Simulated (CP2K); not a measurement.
## Ta2Mo3 in CP2K: the effect of functional

The system is Ta2Mo3, a slab with vacuum.

```
Mo Ta
1.0
     2.83148    0.00000    0.00000
    -1.00122    2.64855    0.00000
     0.00000    0.00000   23.91998
Mo Ta
3 2
Cartesian
  0.0000 0.0000 7.5000
  0.0000 0.0000 11.9600
  0.0000 0.0000 16.4200
  0.9151 1.3243 9.7300
  0.9151 1.3243 14.1900
```

Alike in all runs:

```yaml
Program: CP2K 2026.2
Task: work function
Potentials_or_basis: POTENTIAL_UZH Mo GTH-PBE-q14, Ta GTH-PBE-q13; DZVP-MOLOPT-PBE-GTH basis
Density_cutoff: 9184 eV
k_mesh: 8 × 8 × 1
Occupations: fermi-dirac, width 0.05 eV
Spin: no spin polarisation
```

```tsv
functional	largest force (eV/Å)	work function (eV)
LDA	0.85	4.27
PBEsol	0.68	4.08
rev-vdW-DF2	0.57	4.11
vdW-DF2	0.57	4.10
vdW-DF-cx	0.62	4.08
HLE17	?	?
```

What does the run with functional HLE17 give?

Largest force 1.81 eV/Å; work function 4.80 eV.

Caveats: the potentials were made for another functional, which shifts forces and pressure; the potentials were made for a functional far from this one (some runs).

Runs at the PBE level aren't shown here.

Timing: 6 timed runs behind this needed 40 to 97 s of wall time each (median 44 s), on 4 MPI ranks of Arm Neoverse V2. Launch command: `OMP_NUM_THREADS=1 mpirun -n 4 cp2k.psmp -i ta2mo3_workfunction.inp -o ta2mo3_workfunction.out`. The hosts were shared with other jobs.
